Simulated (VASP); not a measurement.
**GaSe: relaxation of cell and atoms with PBE+D3(BJ)**

GaSe, a slab with vacuum:

```
Se Ga
1.0
     3.77147    0.00000    0.00000
    -1.88574    3.26619    0.00000
     0.00000    0.00000   22.74487
Se Ga
2 2
Direct
  0.33333 0.66667 0.39420
  0.33333 0.66667 0.60584
  0.66667 0.33333 0.44623
  0.66667 0.33333 0.55378
```

| Property | Result |
| --- | --- |
| Program | VASP 6.6.1 |
| Task | relaxation of cell and atoms |
| Functional | PBE |
| Dispersion | D3(BJ) |
| Potentials or basis | VASP PAW PBE potentials, release 64 (Se, Ga_d) |
| Cutoff | 600 eV |
| k mesh | 9 × 9 × 1 |
| Occupations | gaussian, width 0.03 eV |
| Spin | no spin polarisation |
| Further INCAR settings | ALGO = Normal; EDIFF = 1e-07; IBRION = 2; EDIFFG = -0.005; NSW = 90; ISIF = 3 |

The relaxed volume is 70.06 Å³/atom. The relaxed cell is a = 3.772 Å, b = 3.772 Å, c = 22.745 Å, α = 90.00°, β = 90.00°, γ = 120.00°. The space group after relaxing (to 0.05 Å) is P-6m2 (No. 187) and the energy gained by relaxing is 0.0 meV/atom. The ionic steps are 2. The largest force after relaxing is 0.004 eV/Å and the band gap on the k mesh is 2.04 eV, indirect (least direct gap 2.14 eV). The dispersion energy per atom is -0.221 eV.

Forces in eV/Å, atoms in the order of the input:
```
Se   0.000  0.000 -0.001
Se   0.000  0.000  0.000
Ga   0.000  0.000 -0.003
Ga   0.000  0.000  0.004
```

Final structure:
```
Se Ga
1.0
     3.77193    0.00000    0.00000
    -1.88596    3.26659    0.00000
     0.00000    0.00000   22.74487
Se Ga
2 2
Direct
  0.33333 0.66667 0.39418
  0.33333 0.66667 0.60584
  0.66667 0.33333 0.44624
  0.66667 0.33333 0.55378
```

Levels at points of the mesh, in eV from the valence-band top:
| k point | band 15 | band 16 | band 17 | band 18 | band 19 | band 20 | band 21 | band 22 | band 23 |
| --- | --- | --- | --- | --- | --- | --- | --- | --- | --- |
| (0.00, 0.00, 0.00) | -0.51 | -0.51 | -0.38 | -0.38 | -0.10 | 2.04 | 3.02 | 4.82 | 4.82 |

Wall time 60 s on 4 MPI ranks on Intel(R) Xeon(R) 6975P-C (Granite Rapids) (shared host), peak memory 0.5 GiB a rank.

As with any semilocal functional, this PBE gap is likely too small.
